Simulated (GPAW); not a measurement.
# AgBr (Fm-3m) in GPAW: settings compared, part 2 of 3

GPAW 26.7.0. The steps go on from the part before.

## 3. Band structure, PBEsol

Contents of run.py:

```python
from ase import Atoms
from ase.dft.bandgap import bandgap
from ase.io import write
from ase.units import GPa
from gpaw import GPAW, PW, setup_paths

setup_paths.insert(0, '.')

atoms = Atoms(['Ag', 'Br'],
              cell=[[0.0, 2.87015, 2.87015],
                    [2.87015, 0.0, 2.87015],
                    [2.87015, 2.87015, 0.0]],
              scaled_positions=[[0.0, 0.0, 0.0],
                                [0.5, 0.5, 0.5]],
              pbc=True)

calc = GPAW(mode=PW(600),
            xc='PBEsol',
            kpts={'size': (8, 8, 8), 'gamma': True},
            occupations={'name': 'fermi-dirac', 'width': 0.05},
            nbands=23,
            convergence={'density': 1e-05, 'energy': 1e-05},
            maxiter=150,
            txt='gpaw.txt')
atoms.calc = calc
energy = atoms.get_potential_energy()
forces = atoms.get_forces()
stress = atoms.get_stress()
calc.write('gs.gpw')
write('result.traj', atoms)
print(f'Energy: {energy:.6f} eV')
print('Forces (eV/A):')
print(forces.round(4))
print('Stress (GPa):', (stress / GPa).round(3))
print('Fermi level:', round(calc.get_fermi_level(), 4), 'eV')
print(f'Gap: {bandgap(calc)[0]:.4f} eV, direct: {bandgap(calc, direct=True)[0]:.4f} eV')

path = atoms.cell.bandpath('GXWKGLUWLK,UX', npoints=80, eps=1e-4)
bs_calc = calc.fixed_density(kpts=path, symmetry='off', nbands=35,
                             convergence={'bands': 'CBM+6.0', 'eigenstates': 1e-6}, txt='bands.txt')
bs = bs_calc.band_structure()
bs.write('bs.json')
print(f'Gap on the path: {bandgap(bs_calc)[0]:.4f} eV')
```

Potentials or basis: PAW data sets generated in the run's folder for this functional, pw.

Command:

```bash
$ gpaw-setup -f PBEsol Ag Br
$ OMP_NUM_THREADS=1 python run.py
```

gpaw.txt:

```text
__  _  _
 | _ |_)|_||  |
 |__||  | ||/\| - 26.7.0

Input parameters:
  mode=PW(ecut=600.0),
  convergence={'density': 1e-05, 'energy': 1e-05},
  kpts=MonkhorstPack(size=(8, 8, 8), gamma=True),
  maxiter=150,
  nbands=23,
  occupations=Occupations(name='fermi-dirac', width=0.05),
  xc=XC(name='PBEsol')

Diagonalizing LCAO Hamiltonian
Converting LCAO to pw mode

                Br

       Ag

Atoms  # Å, Bohr magnetons
|   | symbol |        x |        y |        z |    initial magnetic moments |
|---|--------|----------|----------|----------|-----------------------------|
| 0 |     Ag | 0.000000 | 0.000000 | 0.000000 | ( 0.0000,  0.0000,  0.0000) |
| 1 |     Br | 2.870150 | 2.870150 | 2.870150 | ( 0.0000,  0.0000,  0.0000) |

Unit cell  # Å
| periodic |        x |        y |        z |  lengths |    angles |
|----------|----------|----------|----------|----------|-----------|
|      yes | 0.000000 | 2.870150 | 2.870150 | 4.059005 | 60.000000 |
|      yes | 2.870150 | 0.000000 | 2.870150 | 4.059005 | 60.000000 |
|      yes | 2.870150 | 2.870150 | 0.000000 | 4.059005 | 60.000000 |

Number of symmetries: 48
Symmetry operations  # r_c * U_cc + t_c -> r_c
|    | kind |            matrix            |
|----|------|------------------------------|
|  0 |  σ   |  1, 0, 0,  1, 0,-1,  1,-1, 0 |
|  1 |  C2  |  1, 0, 0,  1,-1, 0,  1, 0,-1 |
|  2 |  E   |  1, 0, 0,  0, 1, 0,  0, 0, 1 |
|  3 |  σ   |  1, 0, 0,  0, 0, 1,  0, 1, 0 |
|  4 |  C4  |  1, 0,-1,  1, 0, 0,  1,-1, 0 |
|  5 |  S6  |  1, 0,-1,  1,-1, 0,  1, 0, 0 |
|  6 |  σ   |  1, 0,-1,  0, 1,-1,  0, 0,-1 |
|  7 |  C3  |  1, 0,-1,  0, 0,-1,  0, 1,-1 |
|  8 |  S6  |  1,-1, 0,  1, 0, 0,  1, 0,-1 |
|  9 |  C4  |  1,-1, 0,  1, 0,-1,  1, 0, 0 |
| 10 |  C3  |  1,-1, 0,  0,-1, 1,  0,-1, 0 |
| 11 |  σ   |  1,-1, 0,  0,-1, 0,  0,-1, 1 |
| 12 |  σ   |  0, 1, 0,  1, 0, 0,  0, 0, 1 |
| 13 |  C4  |  0, 1, 0,  0, 1,-1, -1, 1, 0 |
| 14 |  C3  |  0, 1, 0,  0, 0, 1,  1, 0, 0 |
| 15 |  S6  |  0, 1, 0, -1, 1, 0,  0, 1,-1 |
| 16 |  C2  |  0, 1,-1,  1, 0,-1,  0, 0,-1 |
| 17 |  σ   |  0, 1,-1,  0, 1, 0, -1, 1, 0 |
| 18 |  S4  |  0, 1,-1,  0, 0,-1,  1, 0,-1 |
| 19 |  C4  |  0, 1,-1, -1, 1, 0,  0, 1, 0 |
| 20 |  C3  |  0, 0, 1,  1, 0, 0,  0, 1, 0 |
| 21 |  σ   |  0, 0, 1,  0, 1, 0,  1, 0, 0 |
| 22 |  S6  |  0, 0, 1,  0,-1, 1, -1, 0, 1 |
| 23 |  C4  |  0, 0, 1, -1, 0, 1,  0,-1, 1 |
| 24 |  S4  |  0, 0,-1,  1, 0,-1,  0, 1,-1 |
| 25 |  C3  |  0, 0,-1,  0, 1,-1,  1, 0,-1 |
| 26 |  C2  |  0, 0,-1,  0,-1, 0, -1, 0, 0 |
| 27 |  S6  |  0, 0,-1, -1, 0, 0,  0,-1, 0 |
| 28 |  S4  |  0,-1, 1,  1,-1, 0,  0,-1, 0 |
| 29 |  C4  |  0,-1, 1,  0, 0, 1, -1, 0, 1 |
| 30 |  C2  |  0,-1, 1,  0,-1, 0,  1,-1, 0 |
| 31 |  σ   |  0,-1, 1, -1, 0, 1,  0, 0, 1 |
| 32 |  C3  |  0,-1, 0,  1,-1, 0,  0,-1, 1 |
| 33 |  S6  |  0,-1, 0,  0, 0,-1, -1, 0, 0 |
| 34 |  S4  |  0,-1, 0,  0,-1, 1,  1,-1, 0 |
| 35 |  C2  |  0,-1, 0, -1, 0, 0,  0, 0,-1 |
| 36 |  C2  | -1, 1, 0,  0, 1, 0,  0, 1,-1 |
| 37 |  S6  | -1, 1, 0,  0, 1,-1,  0, 1, 0 |
| 38 |  S4  | -1, 1, 0, -1, 0, 1, -1, 0, 0 |
| 39 |  C3  | -1, 1, 0, -1, 0, 0, -1, 0, 1 |
| 40 |  S6  | -1, 0, 1,  0, 0, 1,  0,-1, 1 |
| 41 |  C2  | -1, 0, 1,  0,-1, 1,  0, 0, 1 |
| 42 |  C3  | -1, 0, 1, -1, 1, 0, -1, 0, 0 |
| 43 |  S4  | -1, 0, 1, -1, 0, 0, -1, 1, 0 |
| 44 |  C2  | -1, 0, 0,  0, 0,-1,  0,-1, 0 |
| 45 |  i   | -1, 0, 0,  0,-1, 0,  0, 0,-1 |
| 46 |  σ   | -1, 0, 0, -1, 1, 0, -1, 0, 1 |
| 47 |  C2  | -1, 0, 0, -1, 0, 1, -1, 1, 0 |

BZ-sampling:
  Number of BZ points: 512
  Number of IBZ points: 29

  Monkhorst-Pack size: [8, 8, 8]
  Monkhorst-Pack shift: [0.0625, 0.0625, 0.0625]

K-points  # in reciprocal-cell coordinates
|     |                                coordinates |     weight |
|-----|--------------------------------------------|------------|
|   0 | (  0.00000000,   0.00000000,   0.00000000) | 0.00195312 |
|   1 | (  0.12500000,   0.12500000,   0.00000000) | 0.01171875 |
|   2 | (  0.12500000,   0.12500000,   0.12500000) | 0.01562500 |
|   3 | (  0.25000000,   0.12500000,   0.12500000) | 0.02343750 |
|   4 | (  0.25000000,   0.25000000,   0.00000000) | 0.01171875 |
|   5 | (  0.25000000,   0.25000000,   0.12500000) | 0.04687500 |
|   6 | (  0.25000000,   0.25000000,   0.25000000) | 0.01562500 |
|   7 | (  0.37500000,   0.25000000,  -0.37500000) | 0.04687500 |
|   8 | (  0.37500000,   0.25000000,   0.12500000) | 0.04687500 |
|   9 | (  0.37500000,   0.25000000,   0.25000000) | 0.04687500 |
| ... |                                            |            |
|  28 | (  0.50000000,   0.50000000,   0.50000000) | 0.00781250 |

Plane wave coefficients: 1604
Cutoff: 600.0 eV

Spin-components: 1 (collinear spins)
Bands:           23
Projectors:      11
Spin-degeneracy: 2
Datatype:        complex128

Parallelization:
  kpt:    1
  domain: 1
  band:   1

Density:
  Valence electrons: 24.0
  Components: 1
  Grid points: [24 24 24]
  Charge: 0.0  # |e|

Potential:
  Grid points: [24 24 24]

species:
  Ag:
    name:    Silver
    Z:       47.0
    valence: 17
    core:    30
    charge:  0.0  # [|e|]
    compensation charges:
      type: gauss
      rc: 0.40  # [Å]
      lmax: 2
    cutoffs:
      filter: 2.35  # [Å]
      core: 2.19  # [Å]
    projectors
    | kind |    occ | energy [eV] | rcut [Å] |
    |------|--------|-------------|----------|
    |   5s |  1.000 |      -4.417 |    1.286 |
    |   4p |  6.000 |     -58.524 |    1.328 |
    |   5p |  0.000 |      -0.670 |    1.328 |
    |   4d | 10.000 |      -7.455 |    1.180 |
    |    s |        |      22.795 |    1.286 |
    |    d |        |      19.756 |    1.180 |

    Using partial waves for Ag as LCAO basis

  Br:
    name:    Bromine
    Z:       35.0
    valence: 7
    core:    28
    charge:  0.0  # [|e|]
    compensation charges:
      type: gauss
      rc: 0.35  # [Å]
      lmax: 2
    cutoffs:
      filter: 1.98  # [Å]
      core: 2.38  # [Å]
    projectors
    | kind |    occ | energy [eV] | rcut [Å] |
    |------|--------|-------------|----------|
    |   4s |  2.000 |     -20.120 |    1.111 |
    |   4p |  5.000 |      -7.856 |    1.111 |
    |    s |        |       7.091 |    1.111 |
    |    p |        |      19.355 |    1.111 |
    |    d |        |       0.000 |    1.111 |

    Using partial waves for Br as LCAO basis

Reference energy: -215384.324141  # eV

eigensolver:
[... 26 lines left out ...]
convergence criteria:
- Maximum integral of absolute [dens]ity change: 1e-05 electrons / valence electron
- Maximum [total energy] change in last 3 cyles: 1e-05 eV / valence electron
- Maximum integral of absolute [eigenst]ate change: 4e-08 eV^2 / valence electron
maximum number of iterations: 150

SCF iterations
|iter     | |      energy | eigst |  dens |
|---------|-|-------------|-------|-------|
|iter:   1| |   -5.882866 | -0.80 |       |
|iter:   2| |   -5.859426 | -3.10 | -1.64 |
|iter:   3| |   -5.785267 | -2.69 | -1.68 |
|iter:   4| |   -5.783654 | -4.01 | -2.08 |
|iter:   5| |   -5.783421 | -4.56 | -2.47 |
|iter:   6| |   -5.783438c| -6.18 | -3.32 |
|iter:   7| |   -5.783440c| -7.31 | -3.79 |
|iter:   8| |   -5.783440c| -7.97c| -5.14c|

Converged in 8 steps
Energy contributions relative to reference atoms: (reference = -215384.324141)

Energy contributions:
  Kinetic:           7.846166
  Coulomb:          -7.888549
  Zero:              0.046518
  External:          0.000000
  Xc:               -5.787537
  Entropy:          -0.000078
  Spinorbit:         0.000000
  ----------------------------
  Free energy:      -5.783480
  Extrapolated:     -5.783440

dipole moment: (-17.598594, -17.598594, -17.598594)  # |e|*Ang

Fermi level: 4.365
Eigenvalues  # (at kpt = [0.000, 0.000, 0.000])
| band index |      eig [eV] | occ [0-2] |
|------------|---------------|-----------|
|          0 |       -49.561 |     2.000 |
|        ... |               |           |
|          4 |         1.226 |     2.000 |
|          5 |         1.226 |     2.000 |
|          6 |         1.226 |     2.000 |
|          7 |         1.227 |     2.000 |
|          8 |         1.227 |     2.000 |
|          9 |         2.074 |     2.000 |
[... 8 lines left out ...]
|         18 |        15.753 |     0.000 |
|         19 |        15.753 |     0.000 |
|        ... |               |           |
|         22 |        21.336 |     0.000 |

Gap: 0.489 eV
Transition (v -> c):
  (s=0, k=28, n=11, [0.50, 0.50, 0.50]) -> (s=0, k=0, n=12, [0.00, 0.00, 0.00])
Direct/indirect transitions are different
Direct gap: 2.462 eV
Transition at: (s=0, k=0, n=11, [0.00, 0.00, 0.00])

Forces  # eV/Ang
|       x |       y |       z |
|---------|---------|---------|
| 0.00000 | 0.00000 | 0.00000 |  # Ag   0
| 0.00000 | 0.00000 | 0.00000 |  # Br   1

Stress tensor  # eV/Ang^3
|        x |         y |         z |
|----------|-----------|-----------|
| 0.009040 |  0.000000 |  0.000000 |
| 0.000000 |  0.009040 | -0.000000 |
| 0.000000 | -0.000000 |  0.009040 |

# Writing to gs.gpw (mode='')
```

It took 58 s on 1 thread of Arm Neoverse V1, shared host; peak memory 0.28 GiB.

Results:

```
Free energy             : -5.7835 eV
Pressure                : -1.4 GPa
Band gap on the k mesh  : 0.49 eV, indirect (least direct gap 2.46 eV)
Band gap along the path : 0.49 eV, indirect (least direct gap 2.46 eV)
```

Levels at the corners of the path, in eV from the valence-band top:
| point | band 8 | band 9 | band 10 | band 11 | band 12 | band 13 | band 14 |
| --- | --- | --- | --- | --- | --- | --- | --- |
| Γ | -2.82 | -2.82 | -1.97 | -1.97 | -1.97 | 0.49 | 9.82 |
| X | -2.89 | -2.65 | -2.40 | -2.40 | -2.30 | 1.46 | 6.91 |
| W | -2.40 | -2.39 | -2.31 | -2.31 | -1.57 | 3.69 | 6.99 |
| K | -2.67 | -2.45 | -2.23 | -2.05 | -1.23 | 2.84 | 6.68 |
| Γ | -2.82 | -2.82 | -1.97 | -1.97 | -1.97 | 0.49 | 9.82 |
| L | -2.50 | -2.50 | -2.16 | 0.00 | 0.00 | 3.53 | 6.50 |
| U | -2.67 | -2.45 | -2.23 | -2.05 | -1.23 | 2.84 | 6.68 |
| W | -2.40 | -2.39 | -2.31 | -2.31 | -1.57 | 3.69 | 6.99 |
| L | -2.50 | -2.50 | -2.16 | 0.00 | 0.00 | 3.53 | 6.50 |
| K | -2.67 | -2.45 | -2.23 | -2.05 | -1.23 | 2.84 | 6.68 |
| U | -2.67 | -2.45 | -2.23 | -2.05 | -1.23 | 2.84 | 6.68 |
| X | -2.89 | -2.65 | -2.40 | -2.40 | -2.30 | 1.46 | 6.91 |

## 4. Band structure, PBEsol+U

Changes to run.py since step 3:

```diff
@@ -20,2 +20,3 @@
             occupations={'name': 'fermi-dirac', 'width': 0.05},
+            setups={'Ag': ':d,1.0'},
             nbands=23,
```

Command:

```bash
$ gpaw-setup -f PBEsol Ag Br
$ OMP_NUM_THREADS=1 python run.py
```

Wall time 58 s (1 thread of Arm Neoverse V1, shared host); peak memory 0.28 GiB.

It converged, with:

```yaml
Free_energy: -5.7757 eV
Pressure: -1.2 GPa
Band_gap_on_the_k_mesh: 0.68 eV, indirect (least direct gap 2.50 eV)
Band_gap_along_the_path: 0.68 eV, indirect (least direct gap 2.50 eV)
```

Levels at the corners of the path, in eV from the valence-band top:
| point | band 9 | band 10 | band 11 | band 12 | band 13 | band 14 |
| --- | --- | --- | --- | --- | --- | --- |
| Γ | -2.95 | -1.83 | -1.83 | -1.83 | 0.68 | 9.93 |
| X | -2.74 | -2.55 | -2.55 | -2.46 | 1.66 | 7.01 |
| W | -2.55 | -2.39 | -2.39 | -1.59 | 3.87 | 7.17 |
| K | -2.60 | -2.34 | -2.13 | -1.23 | 3.03 | 6.82 |
| Γ | -2.95 | -1.83 | -1.83 | -1.83 | 0.68 | 9.93 |
| L | -2.65 | -2.27 | 0.00 | 0.00 | 3.70 | 6.70 |
| U | -2.60 | -2.34 | -2.13 | -1.23 | 3.03 | 6.82 |
| W | -2.55 | -2.39 | -2.39 | -1.59 | 3.87 | 7.17 |
| L | -2.65 | -2.27 | 0.00 | 0.00 | 3.70 | 6.70 |
| K | -2.60 | -2.34 | -2.13 | -1.23 | 3.03 | 6.82 |
| U | -2.60 | -2.34 | -2.13 | -1.23 | 3.03 | 6.82 |
| X | -2.74 | -2.55 | -2.55 | -2.46 | 1.66 | 7.01 |

## 5. Band structure, PBEsol+U

Changes to run.py since step 4:

```diff
@@ -20,3 +20,3 @@
             occupations={'name': 'fermi-dirac', 'width': 0.05},
-            setups={'Ag': ':d,1.0'},
+            setups={'Ag': ':d,2.0'},
             nbands=23,
```

Command:

```bash
$ gpaw-setup -f PBEsol Ag Br
$ OMP_NUM_THREADS=1 python run.py
```

Run time: 59 s. Hardware: 1 thread of Arm Neoverse V1, shared host; peak memory 0.29 GiB.

The run converged. Its results:

```yaml
Free_energy: -5.7856 eV
Pressure: -1.0 GPa
Band_gap_on_the_k_mesh: 0.86 eV, indirect (least direct gap 2.55 eV)
Band_gap_along_the_path: 0.86 eV, indirect (least direct gap 2.55 eV)
```

Levels at the corners of the path, in eV from the valence-band top:
```
point  band 10  band 11  band 12  band 13  band 14
    Γ    -1.68    -1.68    -1.68     0.86    10.04
    X    -2.63    -2.60    -2.60     1.86     7.10
    W    -2.46    -2.46    -1.61     4.04     7.35
    K    -2.46    -2.21    -1.23     3.22     6.95
    Γ    -1.68    -1.68    -1.68     0.86    10.04
    L    -2.38     0.00     0.00     3.86     6.89
    U    -2.46    -2.21    -1.23     3.22     6.95
    W    -2.46    -2.46    -1.61     4.04     7.35
    L    -2.38     0.00     0.00     3.86     6.89
    K    -2.46    -2.21    -1.23     3.22     6.95
    U    -2.46    -2.21    -1.23     3.22     6.95
    X    -2.63    -2.60    -2.60     1.86     7.10
```

(Continued in part 3 of 3.)
